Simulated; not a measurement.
The system is TiAs.

```xyz
8
Lattice="3.6500 0.0000 0.0000 -1.8250 3.1610 0.0000 0.0000 0.0000 12.3000" Properties=species:S:1:pos:R:3 pbc="T T T"
As    1.8250    1.0537    3.0750
As    0.0000    2.1073    9.2250
As    0.0000    0.0000    6.1500
As    0.0000    0.0000    0.0000
Ti    1.8250    1.0537   10.7625
Ti    0.0000    2.1073    4.6125
Ti    1.8250    1.0537    7.6875
Ti    0.0000    2.1073    1.5375
```

```yaml
Program: an electronic-structure code
Task: relaxation of cell and atoms
Functional: r2SCAN
Potentials_or_basis: built-in PAW
Cutoff: "500 eV (not typed: the program's choice for these potentials)"
k_mesh: 8 × 8 × 3
Occupations: fermi-dirac, width 0.05 eV
Spin: no spin polarisation
```

At the start: volume 17.74 Å³/atom.

Task: Where does the relaxation end?

Result: It ends after 6 steps and the volume is 17.27 Å³/atom (-2.6 %); space group P6_3/mmc (No. 194, to 0.05 Å).

The path:
```
step  energy change (eV)  largest force (eV/Å)  volume (Å³)
   1              0.0000                0.8431       141.91
   2             -0.2165                0.0268       137.49
   3             -0.2217                0.0921       138.71
   4             -0.2250                0.0268       138.15
   5             -0.2251                0.0047       138.19
   6             -0.2238                0.0049       138.19
```

Final structure:
```yaml
crystal:
  lattice:
    - [3.63980, 0.00000, 0.00000]
    - [-1.81990, 3.15216, 0.00000]
    - [0.00000, 0.00000, 12.04420]
  atoms:
    - { symbol: As, position: [0.66667, 0.33333, 0.25000] }
    - { symbol: As, position: [0.33333, 0.66667, 0.75000] }
    - { symbol: As, position: [0.00000, 0.00000, 0.50000] }
    - { symbol: As, position: [0.00000, 0.00000, 0.00000] }
    - { symbol: Ti, position: [0.66667, 0.33333, 0.88271] }
    - { symbol: Ti, position: [0.33333, 0.66667, 0.38271] }
    - { symbol: Ti, position: [0.66667, 0.33333, 0.61729] }
    - { symbol: Ti, position: [0.33333, 0.66667, 0.11729] }
```

Caveat: the plane-wave basis is chosen anew once the cell has moved, so the energies of steps on either side of that aren't comparable; the PAW data sets come from PBE, with cores solved anew for the run's functional, which leaves a small shift of forces and pressure.

Cost: the r2SCAN cell relaxation behind this (8 atoms in its input) took 76 s of wall time on 4 threads of Intel Xeon at 2.5 GHz (Skylake/Cascade Lake), with a peak memory of 0.96 GiB. Launch command: `dft run input.yaml --threads 4 --pin off --max-ram 11264MiB --backend cpu --events-out ev --progress --plain --runs-dir out`. The host was shared, so the time is rough. The program was a development build.
